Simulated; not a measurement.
Level of theory: DFT, PBEsol, PAW with the program's default frozen-core files, scalar-relativistic.

Each compound is held at the geometry listed; prototypes and MP cells needn't be known phases (conventional cell, sites, settings):

CaSn: Cmcm, a = 4.83 Å, b = 11.51 Å, c = 4.38 Å, α = 90.00°, β = 90.00°, γ = 90.00°; Ca 4c (0.500 0.367 0.250), Sn 4c (0.500 0.084 0.250); MP-relaxed cell mp-2450; 8×8×8 k mesh, smearing 0.05 eV, no spin
CaSi: Cmcm, a = 4.55 Å, b = 10.69 Å, c = 3.91 Å, α = 90.00°, β = 90.00°, γ = 90.00°; Ca 4c (0.500 0.361 0.250), Si 4c (0.500 0.068 0.250); MP-relaxed cell mp-1563; 9×9×9 k mesh, smearing 0.05 eV, no spin
CaZn2P2: P-3m1, a = 4.02 Å, b = 4.02 Å, c = 6.81 Å, α = 90.00°, β = 90.00°, γ = 120.00°; Ca 1a (0.000 0.000 0.000), Zn 2d (0.333 0.667 0.633), P 2d (0.667 0.333 0.736); MP-relaxed cell mp-9569; 7×7×4 k mesh, smearing 0.01 eV, no spin
CaHg: Pm-3m, a = 3.75 Å, b = 3.75 Å, c = 3.75 Å, α = 90.00°, β = 90.00°, γ = 90.00°; Ca 1a (0.000 0.000 0.000), Hg 1b (0.500 0.500 0.500); MP-relaxed cell mp-11286; 9×9×9 k mesh, smearing 0.08 eV, no spin
CaSi2: R-3m, a = 3.84 Å, b = 3.84 Å, c = 15.84 Å, α = 90.00°, β = 90.00°, γ = 120.00°; Ca 3a (0.000 0.000 0.000), Si 6c (0.000 0.000 0.803); MP-relaxed cell mp-2700; 10×10×10 k mesh, smearing 0.08 eV, no spin
CaGe2: R-3m, a = 3.98 Å, b = 3.98 Å, c = 15.74 Å, α = 90.00°, β = 90.00°, γ = 120.00°; Ca 3a (0.000 0.000 0.000), Ge 6c (0.000 0.000 0.799); MP-relaxed cell mp-567456; 12×12×12 k mesh, smearing 0.03 eV, no spin
CaCd: Pm-3m, a = 3.81 Å, b = 3.81 Å, c = 3.81 Å, α = 90.00°, β = 90.00°, γ = 90.00°; Ca 1a (0.000 0.000 0.000), Cd 1b (0.500 0.500 0.500); MP-relaxed cell mp-1073; 10×10×10 k mesh, smearing 0.05 eV, no spin

Semilocal functionals give too small gaps and can close them; gaps under 0.4 eV may also close off the mesh.

No spin–orbit coupling, which matters for the heavy atoms here.

The table gives the Bader charge on Ca.

| compound | charge | gap |
| --- | --- | --- |
| CaSn (Cmcm) | +1.27 e | none |
| CaSi (Cmcm) | +1.25 e | none |
| CaZn2P2 (P-3m1) | +1.38 e | 0.74 eV |
| CaHg (Pm-3m) | +1.28 e | none |
| CaSi2 (R-3m) | +1.27 e | none |
| CaGe2 (R-3m) | +1.29 e | none |
| CaCd (Pm-3m) | +1.22 e | none |

Time and hardware: 7 timed runs behind this (inputs of 2 to 5 atoms) needed 10 to 67 s of wall time each (median 36 s), on 1 to 2 threads (processor not recorded). The program was a development build.
